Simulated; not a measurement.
# TaN: substituted relatives, part 4 of 4

The structure type of TaN is kept and its elements are changed: Ta → Nb; Ta → V. Wanted are volume, gap and formation energy of each.

DFT r2SCAN, scalar-relativistic, plane waves, PAW. Earlier steps stand in the parts before.

**9. Full relaxation (VN)**

input.yaml

```yaml
crystal:
  lattice:
    - [0.0, 2.0658455891, 2.0658455891]
    - [2.0658455891, 0.0, 2.0658455891]
    - [2.0658455891, 2.0658455891, 0.0]
  atoms:
    - { symbol: V, position: [0.5, 0.5, 0.5], spin: 1.02 }
    - { symbol: "N", position: [0.0, 0.0, 0.0] }
basis:
  ecutwfc: 500
kpoints:
  mp_grid: { grid: [18, 18, 18] }
hamiltonian:
  xc: r2scan
scf:
  occupations: { method: gaussian, width: 0.1 }
output:
  forces: true
  stress: true
  eigenvalues: true
  populations: true
magnetization:
  spin_polarized: true
relax:
  adjacent_minimum: "off"
  f_tol: 0.01
  max_steps: 60
  cell: { stress_tol: 0.1 }
```

Launch:

```console
$ dft run input.yaml --threads 1 --pin off --max-ram 2560MiB --backend cpu --events-out ev --progress --plain --runs-dir out
```

The log of the run:

```text
Warning: RAYON_NUM_THREADS=1 ignored (pool sized by the plan → 1); use --threads N
Engine: dft, aarch64-unknown-linux-gnu
Pseudopotentials: kind: paw
Pseudopotential: V, paw, valence charge 13, recommended cutoff 500 eV (meta_gga), V.paw
Pseudopotential: N, paw, valence charge 5, recommended cutoff 500 eV (meta_gga), N.paw
Functional definition: r2SCAN
  parameter k0 = 0.174
  parameter k1 = 0.065
  parameter a1 = 4.9479
  exchange = r2scan_x(k0 = k0, k1 = k1, a1 = a1)
  correlation = r2scan_c
Crystal: 2 atoms, lattice volume = 17.633 Å³
Basis set: ecut = 500 eV, 459 PW (Γ), exchange–correlation on 96×96×96 points (64 copies of the dense FFT grid, shifted against one another)
Bands: 14, of which v1, the nominal top of the filled ones, is band 9 counted from 1 (8 counted from 0)
Symmetry: 48 space group operations
Space group: Fm-3m (ITA 225), of the structure as read, at distance tolerance 2.6e-5 Å
Magnetic group: BNS 225.116 (UNI 1618), of the structure as read, at distance tolerance 2.6e-5 Å
k-points: 195 of 5832
Non-local potential: V, projectors of the file, l = 0: 3, l = 1: 2, l = 2: 3, l = 3: 1
Non-local potential: N, projectors of the file, l = 0: 2, l = 1: 2, l = 2: 1
PAW form: soft (Blöchl's): semilocal exchange-correlation on the pseudo side does not see the compensation charge
PAW frozen core: V, regenerated for the run's functional (the file was generated under x = pbe(κ = 0.804, μ = 0.2195149727645171), c = pbe(β = 0.06672455060314922))
PAW frozen core: N, regenerated for the run's functional (the file was generated under x = pbe(κ = 0.804, μ = 0.2195149727645171), c = pbe(β = 0.06672455060314922))
PAW one-centre angular grid: V, 590 points (default); XC on 160 Gauss nodes
PAW one-centre angular grid: N, 302 points (default); XC on 160 Gauss nodes
Initial density: superposition of atomic densities (chi_scale 0.1, normalization cell, long waves kept (reshape's long-wave potential 0.00 eV rms))
Starting moments: Σ|m| = 1.02 μB on 1 of 2 sites
Initial wavefunctions: pseudopotential atomic-orbital guess
Functional: x = r2scan, c = r2scan; τ floored in thin density (d = 2e-4 eV/Å³)
SCF iter   1: F=—  HF=-3304.549348 eV  |F-HF|=—  |Δ(HF+E_count)|=         —  Δρ=6.12e-2 (↑6.12e-2 ↓4.75e-2)  dr2=2.19e0  dr2_τ=9.11e-2  dr2_m=3.74e-2  M=0.750 μB ∫|m|=0.789 μB  β_m=1.00  ethr=3.10e-3  ⟨swp⟩=4.8  Hψ=25476  notcnv=0
Mixer restart at iter 1: flushing history
preconditioner: auto → none  [metal: Δε(μ)=0.012 eV  Ē_g=11.939 eV  σ=0.100 eV  W_gap=0.07  n_scr=8 (ndim 8)  ℏωp=28.0 eV  f_vac=0.000  D(μ)=1.41/eV (n_scr^D=14)  sad-step TF]
SCF iter   2: F=—  HF=-3303.965267 eV  |F-HF|=—  |Δ(HF+E_count)|=   5.84e-1  Δρ=2.77e-2 (↑2.70e-2 ↓2.77e-2)  dr2=5.42e-1  dr2_τ=4.87e-3  dr2_m=1.18e-3  M=0.758 μB ∫|m|=0.793 μB  β_m=0.94  ethr=3.10e-3  ⟨swp⟩=3.0  Hψ=12377  notcnv=0  defer=221  κ⁻¹=1.0e0(r=1)
SCF iter   3: F=—  HF=-3303.849529 eV  |F-HF|=—  |Δ(HF+E_count)|=   1.16e-1  Δρ=1.71e-2 (↑1.71e-2 ↓1.47e-2)  dr2=7.30e-2  dr2_τ=3.61e-3  dr2_m=1.14e-3  M=0.780 μB ∫|m|=0.815 μB  β_m=1.00  ethr=3.01e-3  ⟨swp⟩=2.7  Hψ=8748  notcnv=0  defer=221  κ⁻¹=6.9e-2(r=2)
SCF iter   4: F=—  HF=-3303.999497 eV  |F-HF|=—  |Δ(HF+E_count)|=         —  Δρ=1.23e-2 (↑9.40e-3 ↓1.23e-2)  dr2=2.52e-2  dr2_τ=1.09e-3  dr2_m=3.82e-3  M=0.711 μB ∫|m|=0.741 μB  β_m=1.00  ethr=4.06e-4  ⟨swp⟩=2.1  Hψ=9535  notcnv=0  defer=187
Mixer restart at iter 4: flushing history
SCF iter   5: F=—  HF=-3304.076423 eV  |F-HF|=—  |Δ(HF+E_count)|=   7.69e-2  Δρ=8.23e-3 (↑6.57e-3 ↓8.23e-3)  dr2=1.50e-2  dr2_τ=5.07e-4  dr2_m=7.17e-4  M=0.684 μB ∫|m|=0.709 μB  β_m=1.00  ethr=1.40e-4  ⟨swp⟩=2.1  Hψ=7171  notcnv=0  defer=187  κ⁻¹=1.0e0(r=1)
SCF iter   6: F=—  HF=-3304.164733 eV  |F-HF|=—  |Δ(HF+E_count)|=   8.83e-2  Δρ=2.35e-3 (↑2.35e-3 ↓1.76e-3)  dr2=1.74e-3  dr2_τ=4.21e-5  dr2_m=9.74e-5  M=0.656 μB ∫|m|=0.677 μB  β_m=1.00  ethr=8.36e-5  ⟨swp⟩=2.2  Hψ=10018  notcnv=0  defer=188  κ⁻¹=7.2e-2(r=2)
SCF iter   7: F=—  HF=-3304.177737 eV  |F-HF|=—  |Δ(HF+E_count)|=   1.30e-2  Δρ=1.85e-3 (↑1.85e-3 ↓9.94e-4)  dr2=5.98e-4  dr2_τ=1.82e-5  dr2_m=2.19e-4  M=0.676 μB ∫|m|=0.699 μB  β_m=1.00  ethr=9.66e-6  ⟨swp⟩=2.5  Hψ=9986  notcnv=0  defer=188  κ⁻¹=6.3e-3(r=3)
SCF iter   8: F=—  HF=-3304.180630 eV  |F-HF|=—  |Δ(HF+E_count)|=   2.89e-3  Δρ=1.21e-3 (↑1.21e-3 ↓6.30e-4)  dr2=1.64e-4  dr2_τ=6.65e-6  dr2_m=1.14e-4  M=0.703 μB ∫|m|=0.730 μB  β_m=1.00  ethr=3.32e-6  ⟨swp⟩=2.0  Hψ=9114  notcnv=0  defer=187  κ⁻¹=1.7e-3(r=4)
SCF iter   9: F=—  HF=-3304.181266 eV  |F-HF|=—  |Δ(HF+E_count)|=   6.36e-4  Δρ=6.36e-4 (↑6.36e-4 ↓3.33e-4)  dr2=2.12e-5  dr2_τ=1.58e-6  dr2_m=3.38e-5  M=0.740 μB ∫|m|=0.770 μB  β_m=1.00  ethr=9.12e-7  ⟨swp⟩=2.0  Hψ=9248  notcnv=0  defer=185  κ⁻¹=3.8e-4(r=5)
SCF iter  10: F=—  HF=-3304.181500 eV  |F-HF|=—  |Δ(HF+E_count)|=   2.33e-4  Δρ=2.39e-4 (↑2.39e-4 ↓1.93e-4)  dr2=2.46e-6  dr2_τ=2.63e-7  dr2_m=5.80e-6  M=0.755 μB ∫|m|=0.786 μB  β_m=1.00  ethr=1.18e-7  ⟨swp⟩=2.2  Hψ=9485  notcnv=0  defer=185  κ⁻¹=3.5e-5(r=6)
SCF iter  11: F=—  HF=-3304.181616 eV  |F-HF|=—  |Δ(HF+E_count)|=   1.16e-4  Δρ=1.42e-4 (↑1.42e-4 ↓1.22e-4)  dr2=1.67e-7  dr2_τ=1.08e-7  dr2_m=2.64e-6  M=0.766 μB ∫|m|=0.796 μB  β_m=1.00  ethr=1.37e-8  ⟨swp⟩=2.8  Hψ=9710  notcnv=0  defer=185  κ⁻¹=8.3e-6(r=7)
SCF iter  12: F=—  HF=-3304.181636 eV  |F-HF|=—  |Δ(HF+E_count)|=   2.04e-5  Δρ=5.73e-5 (↑5.73e-5 ↓5.15e-5)  dr2=9.42e-8  dr2_τ=3.69e-8  dr2_m=3.36e-7  M=0.778 μB ∫|m|=0.809 μB  β_m=1.00  ethr=9.25e-10  ⟨swp⟩=3.5  Hψ=13030  notcnv=0  defer=185  κ⁻¹=2.6e-6(r=8)
SCF iter  13: F=—  HF=-3304.181627 eV  |F-HF|=—  |Δ(HF+E_count)|=   8.93e-6  Δρ=4.70e-5 (↑4.70e-5 ↓4.64e-5)  dr2=5.04e-8  dr2_τ=3.09e-8  dr2_m=2.77e-7  M=0.785 μB ∫|m|=0.816 μB  β_m=1.00  ethr=5.23e-10  ⟨swp⟩=3.1  Hψ=10734  notcnv=0  defer=185  κ⁻¹=4.7e-7(r=8)
SCF iter  14: F=—  HF=-3304.181620 eV  |F-HF|=—  |Δ(HF+E_count)|=   6.79e-6  Δρ=4.64e-5 (↑4.64e-5 ↓4.18e-5)  dr2=2.93e-8  dr2_τ=2.71e-8  dr2_m=2.85e-7  M=0.797 μB ∫|m|=0.827 μB  β_m=1.00  ethr=2.80e-10  ⟨swp⟩=3.7  Hψ=12019  notcnv=0  defer=185  κ⁻¹=5.3e-6(r=8)
SCF iter  15: F=—  HF=-3304.181631 eV  |F-HF|=—  |Δ(HF+E_count)|=   1.07e-5  Δρ=3.07e-5 (↑3.07e-5 ↓2.94e-5)  dr2=1.93e-8  dr2_τ=1.51e-8  dr2_m=1.26e-7  M=0.806 μB ∫|m|=0.836 μB  β_m=1.00  ethr=1.63e-10  ⟨swp⟩=3.6  Hψ=13236  notcnv=0  defer=185  κ⁻¹=6.0e-6(r=8)
SCF iter  16: F=—  HF=-3304.181656 eV  |F-HF|=—  |Δ(HF+E_count)|=   2.44e-5  Δρ=1.30e-5 (↑1.17e-5 ↓1.30e-5)  dr2=6.38e-9  dr2_τ=9.13e-10  dr2_m=2.27e-8  M=0.830 μB ∫|m|=0.861 μB  β_m=1.00  ethr=1.07e-10  ⟨swp⟩=3.9  Hψ=13481  notcnv=0  defer=185  κ⁻¹=1.2e-5(r=8)
SCF iter  17: F=—  HF=-3304.181656 eV  |F-HF|=—  |Δ(HF+E_count)|=   3.52e-7  Δρ=1.10e-5 (↑1.10e-5 ↓9.65e-6)  dr2=2.04e-9  dr2_τ=6.46e-10  dr2_m=1.63e-8  M=0.834 μB ∫|m|=0.865 μB  β_m=1.00  ethr=3.54e-11  ⟨swp⟩=3.8  Hψ=12885  notcnv=0  defer=184  κ⁻¹=6.2e-5(r=8)
SCF iter  18: F=—  HF=-3304.181656 eV  |F-HF|=—  |Δ(HF+E_count)|=   5.91e-8  Δρ=7.95e-6 (↑7.95e-6 ↓7.08e-6)  dr2=1.14e-9  dr2_τ=3.87e-10  dr2_m=8.53e-9  M=0.837 μB ∫|m|=0.869 μB  β_m=1.00  ethr=1.13e-11  ⟨swp⟩=3.6  Hψ=12874  notcnv=0  defer=184  κ⁻¹=1.4e-5(r=8)
SCF iter  19: F=—  HF=-3304.181656 eV  |F-HF|=—  |Δ(HF+E_count)|=   1.61e-7  Δρ=9.98e-6 (↑9.98e-6 ↓7.49e-6)  dr2=1.54e-9  dr2_τ=4.94e-10  dr2_m=1.22e-8  M=0.850 μB ∫|m|=0.882 μB  β_m=1.00  ethr=6.33e-12  ⟨swp⟩=3.6  Hψ=28332  notcnv=0  κ⁻¹=1.0e-5(r=8)
SCF iter  20: F=-3304.181656 eV  HF=-3304.181656 eV  |F-HF|=2.01e-10  |Δ(HF+E_count)|=   6.01e-8  Δρ=2.80e-6 (↑2.37e-6 ↓2.80e-6)  dr2=4.75e-10  dr2_τ=5.26e-11  dr2_m=9.66e-10  M=0.852 μB ∫|m|=0.884 μB  ethr=6.33e-12  ⟨swp⟩=5.2  Hψ=22849  notcnv=0
SCF 1 converged in 20 iterations: F = -3304.181656 eV  dr2 = 4.75e-10
relax step   1: F+E_penalty+E_count = -3304.18165620 eV  Δ(F+E_penalty+E_count) = +0.000e0 eV  max|allowed force component| = 3.464e-29 eV/Å  Δτ_max = 0.0000 Å  P = -3.246 GPa  Ω = 17.633 Å³  (20 SCF iters, dr2 threshold 1.00e-7 eV, accepted)
[... from here on, the SCF cycles and remarks between the steps are left out ...]
relax step   2: F+E_penalty+E_count = -3304.18438240 eV  Δ(F+E_penalty+E_count) = -2.726e-3 eV  max|allowed force component| = 1.048e-28 eV/Å  Δτ_max = 0.0000 Å  P = -2.711 GPa  Ω = 17.509 Å³  energy of the carried Pulay correction = +9.750e-5 eV  (13 SCF iters, dr2 threshold 2.00e-7 eV, accepted)
relax step   3: F+E_penalty+E_count = -3304.17997258 eV  Δ(F+E_penalty+E_count) = +4.410e-3 eV  max|allowed force component| = 1.302e-29 eV/Å  Δτ_max = 0.0000 Å  P = +6.559 GPa  Ω = 16.906 Å³  energy of the carried Pulay correction = +5.805e-4 eV  (27 SCF iters, dr2 threshold 2.00e-7 eV, rejected (line search))
relax step   4: F+E_penalty+E_count = -3304.18544469 eV  Δ(F+E_penalty+E_count) = -1.062e-3 eV  max|allowed force component| = 1.047e-28 eV/Å  Δτ_max = 0.0000 Å  P = -1.961 GPa  Ω = 17.328 Å³  energy of the carried Pulay correction = +2.405e-4 eV  (18 SCF iters, accepted)
relax step   5: F+E_penalty+E_count = -3304.17858134 eV  Δ(F+E_penalty+E_count) = +6.863e-3 eV  max|allowed force component| = 9.519e-29 eV/Å  Δτ_max = 0.0000 Å  P = +7.270 GPa  Ω = 16.874 Å³  energy of the carried Pulay correction = +6.073e-4 eV  (13 SCF iters, dr2 threshold 2.00e-7 eV, rejected (line search))
relax step   6: F+E_penalty+E_count = -3304.18576667 eV  Δ(F+E_penalty+E_count) = -3.220e-4 eV  max|allowed force component| = 2.603e-29 eV/Å  Δτ_max = 0.0000 Å  P = +1.704 GPa  Ω = 17.140 Å³  energy of the carried Pulay correction = +3.911e-4 eV  (17 SCF iters, accepted)
relax step   7: F+E_penalty+E_count = -3304.18615264 eV  Δ(F+E_penalty+E_count) = -3.860e-4 eV  max|allowed force component| = 1.331e-29 eV/Å  Δτ_max = 0.0000 Å  P = -0.015 GPa  Ω = 17.227 Å³  energy of the carried Pulay correction = +3.213e-4 eV  (11 SCF iters, dr2 threshold 2.00e-7 eV, accepted)
relax step   8: F+E_penalty+E_count = -3304.18585173 eV  Δ(F+E_penalty+E_count) = +3.009e-4 eV  max|allowed force component| = 2.140e-29 eV/Å  Δτ_max = 0.0000 Å  P = -0.025 GPa  Ω = 17.227 Å³  stress off target by 2.47e-2 GPa  SCF on the basis re-selected at this cell (its energy is not comparable with the rows above)  (9 SCF iters)
basis re-selected at this cell: Δ(F+E_penalty+E_count) = +3.009e-4 eV, ΔP = -0.009 GPa vs the last step (what re-selecting the basis moved, of the pressure what is left beyond the Pulay correction that the steps carried, after the strain that the cell walked since its last selection, with what the two solves' SCF thresholds leave and, on support functions, any second-order correction that the steps lacked; it is no measure of the basis error at this ecutwfc). This SCF's stress stands 2.47e-2 GPa from its target on what of the cell is left free (relax.cell.stress_tol is 1.00e-1 GPa) and its largest allowed force component is 2.14e-29 eV/Å (relax.f_tol is 1.00e-2 eV/Å): within both
SCF converged after 9 iterations
Stability not checked: this state was not tested for a lower state beside it, because the mixer in use, unlike msr1, does not test its closes by its own steps (another_mixer; see scf.mixing.algorithm and scf.lower_state_search)
Magnetization: -0.0000 μB (9.0000 up, 9.0000 down)
Absolute magnetization: 0.0000 μB (∫|ρ↑−ρ↓|, with the PAW one-centre terms)
Spin contamination: 0.0000 ħ² per cell (⟨S²⟩ above its minimum at these occupations)
Per-site moments (μB) at R_I (Å): [(-7.048009702778162e-6, 0.8455732936355933), (4.1949010520856774e-7, 0.8455732936355933)]
Free energy (F): -3304.185852 eV
Harris-Foulkes:  -3304.185852 eV  (|F-HF|=8.19e-12)
Internal energy: -3304.178978 eV  (E = F + TS)
E sigma→0 (E₀):  -3304.182415 eV
Entropy (-TS):   -0.006873 eV (-3.437 meV/atom)
Fermi energy:    18.884234 eV
--- Per-component energies (eV) ---
  E_band       = -115.606510
  E_kinetic    = 471.281003
  E_local      = -942.034311  (includes V_loc(G=0)·N_el)
  E_nonlocal   = -1.677288
  E_hartree    = 417.051307
  E_xc         = -187.895385
  E_vxc        = -270.692068  (∫ρ·V_xc dr)
  E_paw        = -1249.780742  (= ΣΔE_a)
  E_vpaw       = -223.543271  (= ΣTr[D̂ρ^β])
  E_aug_tail   = 0.000202  (compensation charges beyond the density's cutoff)
  E_vtau       = 16.956588  (kinetic-family band-sum trace: ∫τ·v_τ [+ j·A + Jᵃ·Aᵃ] dr)
  E_ewald      = -1810.828419
  E_core_change = -0.295345  (= ΣΔE_core)
  E_smearing   = -0.006873  (= −TS)
  E_closure    = 0.000000  (closes the sum)
  Σ components = -3304.185852   (vs F -3304.185852, Δ=0.00e0)
--- Forces (eV/Å), atoms counted from 1 ---
  atom   1  V      0.00000000    -0.00000000    -0.00000000
  atom   2  N     -0.00000000     0.00000000     0.00000000
  max |Σ_I F_I| component: 4.13e-29 eV/Å
--- Stress (GPa, compression-positive) ---
       -0.024735      -0.000000      -0.000000
       -0.000000      -0.024735      -0.000000
       -0.000000      -0.000000      -0.024735
  P = ⅓ Tr σ = -0.0247 GPa (-0.247 kbar)
--- Band table (eV; the first three rows and the last of 390) ---
  k-point 0 ↑: bands = ["-49.2538", "-21.7353", "-21.7353", "-21.7353", "-0.3257", "16.3811", "16.3811", "16.3811", "17.2633", "17.2633", "17.2633", "18.4973", "18.4973", "25.5930"]
  k-point 1 ↑: bands = ["-49.2515", "-21.7520", "-21.7367", "-21.7367", "-0.2602", "15.8880", "15.9958", "15.9958", "17.3804", "17.3804", "17.5763", "18.8667", "18.8667", "25.7670"]
  k-point 2 ↑: bands = ["-49.2447", "-21.7997", "-21.7408", "-21.7408", "-0.0678", "14.9841", "15.2957", "15.2957", "17.5798", "17.5798", "17.9943", "19.6632", "19.6632", "26.2295"]
  k-point 194 ↓: bands = ["-49.1495", "-22.0702", "-22.0228", "-21.9224", "1.9211", "12.1359", "12.4244", "12.5430", "18.6390", "19.3122", "20.1152", "21.2249", "22.0057", "31.9205"]
--- Relaxed structure (7 steps of the walk, 5 accepted, 1 SCFs on fresh bases) ---
  F+E_penalty+E_count = -3304.18585173 eV   max|allowed force component| = 2.140e-29 eV/Å   (the final SCF, on the basis selected at the relaxed cell)
  cell:  # Å, volume = 17.2271 Å³
    - [-1.2355281935322929e-33, 2.049874651237802, 2.049874651237802]
    - [2.049874651237802, -2.450356454560558e-33, 2.049874651237802]
    - [2.049874651237802, 2.049874651237802, -2.488671258332422e-33]
  atoms:
    - { symbol: V, position: [0.5, 0.5, 0.5] }
    - { symbol: N, position: [-9.104218490227956e-37, 4.24863529458685e-37, 1.3959801685513012e-36] }
--- Löwdin populations: 2 sites ---
  site symbol       q [e]    m [muB]
     0      V     12.0754    -0.0000
     1      N      5.8495     0.0000
  spilling = 0.004172 (of n_electrons = 18.000000)
```

It took 3.6 min on 1 thread of Arm Neoverse V1, shared host; peak memory 0.47 GiB.

The steps of the relaxation:

```csv
step,energy from step 1 (eV/cell),largest force component (eV/Å),pressure (GPa),volume (Å³)
1,0.0000,0.0000,-3.25,17.63
2,-0.0027,0.0000,-2.71,17.51
3,0.0017,0.0000,6.56,16.91
4,-0.0038,0.0000,-1.96,17.33
5,0.0031,0.0000,7.27,16.87
6,-0.0041,0.0000,1.70,17.14
7,-0.0045,0.0000,-0.02,17.23
8,-0.0042,0.0000,-0.02,17.23
```

Step 1 is the start. Step 8 repeats the geometry before it on a plane-wave basis chosen anew for that cell, so its energy need not be comparable with the rows above. Steps 3, 5 were tried and not accepted.

Lengths and angles in the start's conventional setting:

|  | before | after | change |
| --- | --- | --- | --- |
| a (Å) | 4.132 | 4.100 | -0.8 % |
| b (Å) | 4.132 | 4.100 | -0.8 % |
| c (Å) | 4.132 | 4.100 | -0.8 % |
| volume (Å³/atom) | 8.82 | 8.61 | -2.3 % |
| shortest distance (Å) | 2.066 | 2.050 | -0.8 % |
| space group (0.01 Å) | Fm-3m | Fm-3m | same |

The run keeps the 48 symmetry operations of the start, so it could not have lowered the symmetry.

By site:

```tsv
atom	Löwdin electrons
V1	12.08
N2	5.85
```

**10. Comparison**

```tsv
swap	formula	volume (Å³/atom)	a (Å)	b (Å)	c (Å)	gap (eV)	space group	ΔH_f (eV/atom)
none	TaN	10.62	3.109	3.109	3.109	metal	Fm-3m (225)	-0.960
Ta → Nb	NbN	10.73	3.119	3.119	3.119	metal	Fm-3m (225)	-1.105
Ta → V	VN	8.61	2.899	2.899	2.899	metal	Fm-3m (225)	-1.152
```

Lengths are those of the computed cell. ΔH_f is taken against the elements in their standard states, computed with the same functional; temperature and zero-point motion are left out.

**11. What came out**

This closing draws on all 4 parts.

| quantity | value |
| --- | --- |
| Ta → Nb (NbN) | 10.73 Å³/atom, gap none (metal), ΔH_f -1.10 eV/atom |
| Ta → V (VN) | 8.61 Å³/atom, gap none (metal), ΔH_f -1.15 eV/atom |

**Reading.** Per atom and against the relaxed parent, NbN is the largest of the new crystals (+1.0 %) and VN the smallest (-18.9 %). All of them are metals at this level. VN has the lowest formation energy in this structure (-1.15 eV/atom). A negative value alone does not show stability: other structures and competing compounds were not computed. Starting moments were lost in some runs. Other magnetic orders or occupations could lie lower; they were not searched in full. Spin-orbit coupling is left out for Ta.
